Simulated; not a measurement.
# Eu, one cell by several methods

```xyz
1
Lattice="-2.2755 2.2755 2.2755 2.2755 -2.2755 2.2755 2.2755 2.2755 -2.2755" Properties=species:S:1:pos:R:3 pbc="T T T"
Eu    0.0000    0.0000    0.0000
```

Conventional cell: a = 4.551 Å, b = 4.551 Å, c = 4.551 Å, α = 90.00°, β = 90.00°, γ = 90.00°. Around Eu (atom 1) lie 8 Eu at 3.94 Å.

The structure is an experimental refinement, used without relaxation.

Semilocal functionals without a Hubbard term describe localised f shells poorly; where the shell is localised, the real material differs.

Other magnetic orders may lie lower; this is the state that the run reached.

Spin–orbit coupling is left out, though it moves levels of the heavy atoms by tenths of an eV or more.

All numbers are computed: DFT, r2SCAN, PAW with the program's default frozen-core files, scalar-relativistic; DFT, r2SCAN, all-electron LAPW, scalar-relativistic.

For PAW: a Γ-centred 11×11×11 k mesh, Fermi–Dirac smearing of 0.03 eV, cutoff 500 eV, spin-polarised from start moments Eu 7 μB; the PAW files were made with PBE, and the program remakes their frozen cores for this functional. LAPW targets a basis error of 0.5 meV/atom. The runs share mesh, smearing and spin set-up. Plane-wave (PAW) pressures include the program's estimate of the Pulay term.

Stress and pressure are positive in compression.

Levels count from the Fermi level.

PAW results:

| quantity | PAW |
| --- | --- |
| pressure (GPa) | -0.87 |
| moment of the cell (μB) | 7.865 |
| highest filled spin-up level at P (eV) | -0.166 |
| highest filled spin-up level at H (eV) | -0.500 |
| lowest empty spin-up level at H (eV) | 4.462 |
| highest filled spin-up level at N (eV) | -0.542 |
| lowest empty spin-up level at N (eV) | 0.146 |

Question: What does all-electron LAPW give for the same quantities?

Answer: 
```json
{"quantity": "pressure (GPa)", "LAPW": "-0.81"}
{"quantity": "moment of the cell (μB)", "LAPW": "7.864"}
{"quantity": "highest filled spin-up level at P (eV)", "LAPW": "-0.164"}
{"quantity": "highest filled spin-up level at H (eV)", "LAPW": "-0.506"}
{"quantity": "lowest empty spin-up level at H (eV)", "LAPW": "4.456"}
{"quantity": "highest filled spin-up level at N (eV)", "LAPW": "-0.547"}
{"quantity": "lowest empty spin-up level at N (eV)", "LAPW": "0.144"}
```

Cost: of two timed runs behind this, the shorter needed 19 s of wall time and the longer 33 s, on one thread (processor not recorded). Launch command: `dft run input.yaml --threads 1 --pin off --max-ram 3072MiB --backend cpu --events-out ev --progress --plain --runs-dir out`. The program was a development build.
